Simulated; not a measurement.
**Structure relaxation of CaZn2P2**

These are results of DFT PBE, scalar-relativistic, plane waves, PAW, not measurements.

The start is a database structure of CaZn2P2, space group P-3m1 (No. 164).

Input of the last, converged step (default PAW datasets):

```yaml
crystal:
  lattice:
    - [4.0379997486, 0.0, 0.0]
    - [-2.0189998743, 3.4970103628, 0.0]
    - [0.0, 0.0, 6.836]
  atoms:
    - { symbol: Ca, position: [0.0, 0.0, 0.0] }
    - { symbol: Zn, position: [0.3333333333, 0.6666666667, 0.6318] }
    - { symbol: Zn, position: [0.6666666667, 0.3333333333, 0.3682] }
    - { symbol: P, position: [0.3333333333, 0.6666666667, 0.2606] }
    - { symbol: P, position: [0.6666666667, 0.3333333333, 0.7394] }
basis:
  ecutwfc: 420
kpoints:
  mp_grid: { grid: [12, 12, 4] }
hamiltonian:
  xc: pbe
scf:
  occupations: { method: gaussian, width: 0.02 }
output:
  forces: true
  stress: true
  eigenvalues: true
relax:
  adjacent_minimum: "off"
  f_tol: 0.01
  max_steps: 80
  cell: { stress_tol: 0.05 }
```

Launched as:

```bash
dft run input.yaml --threads 1 --pin off --max-ram 2560MiB --backend cpu --events-out ev --progress --plain --runs-dir out
```

The run took 58 s on 1 thread of Arm Neoverse V1, on a shared host, peak memory 0.46 GiB.

The program printed at the end:

```
SCF converged after 6 iterations
Free energy (F): -9969.879288 eV
Harris-Foulkes:  -9969.879288 eV  (|F-HF|=5.82e-11)
Internal energy: -9969.879288 eV  (E = F + TS)
E sigma→0 (E₀):  -9969.879288 eV
Fermi energy:    8.749111 eV
--- Per-component energies (eV) ---
  E_band       = -65.517107
  E_kinetic    = 681.527611
  E_local      = -4628.419398  (includes V_loc(G=0)·N_el)
  E_nonlocal   = 1356.205061
  E_hartree    = 1896.519228
  E_xc         = -536.533449
  E_vxc        = -399.211450  (∫ρ·V_xc dr)
  E_paw        = -5650.012647  (= ΣΔE_a)
  E_vpaw       = -868.656717  (= ΣTr[D̂ρ^β])
  E_aug_tail   = -0.000749  (compensation charges beyond the density's cutoff)
  E_ewald      = -3089.164946
  E_smearing   =  0.000000  (= −TS)
  E_closure    =  0.000000  (closes the sum)
  Σ components = -9969.879288   (vs F -9969.879288, Δ=0.00e0)
--- Forces (eV/Å), atoms counted from 1 ---
  atom   1  Ca     0.00000000     0.00000000     0.00000000
  atom   2  Zn     0.00000000     0.00000000     0.00043581
  atom   3  Zn     0.00000000     0.00000000    -0.00043581
  atom   4  P      0.00000000     0.00000000    -0.00223701
  atom   5  P      0.00000000     0.00000000     0.00223701
  max |Σ_I F_I| component: 3.70e-17 eV/Å
--- Stress (GPa, compression-positive) ---
        0.018798       0.000000       0.000000
        0.000000       0.018798       0.000000
        0.000000       0.000000       0.005240
  P = ⅓ Tr σ = 0.0143 GPa (0.143 kbar)
--- Relaxed structure (4 steps of the walk, 4 accepted, 1 SCFs on fresh bases) ---
  F+E_penalty+E_count = -9969.87928797 eV   max|allowed force component| = 2.237e-3 eV/Å   (the final SCF, on the basis selected at the relaxed cell)
  cell:  # Å, volume = 96.7208 Å³
    - [4.041522, 0.0, 0.0]
    - [-2.020761, 3.500061, 0.000000]
    - [0.0, 0.000000, 6.837535]
  atoms:
    - { symbol: Ca, position: [0.000000, 0.000000, 0.000000] }
    - { symbol: Zn, position: [0.333333, 0.666667, 0.633786] }
    - { symbol: Zn, position: [0.666667, 0.333333, 0.366214] }
    - { symbol: P, position: [0.333333, 0.666667, 0.261935] }
    - { symbol: P, position: [0.666667, 0.333333, 0.738065] }
```

Absolute energies hang on the potentials; compare differences alone.

The result has space group P-3m1 (No. 164). Around Ca lie 6 P at 2.94 Å and 6 Zn at 3.42 Å (next Ca at 4.04 Å); around Zn lie 4 P at 2.44–2.54 Å (next Zn at 2.97 Å); P is coordinated by 4 Zn at 2.44–2.54 Å and 3 Ca at 2.94 Å.

Against the elements it lies at -0.722 eV/atom. Energies over the elements count from the elements' standard structures at the same level, with no empirical corrections.

A structure relaxed within its symmetry needn't be a true minimum.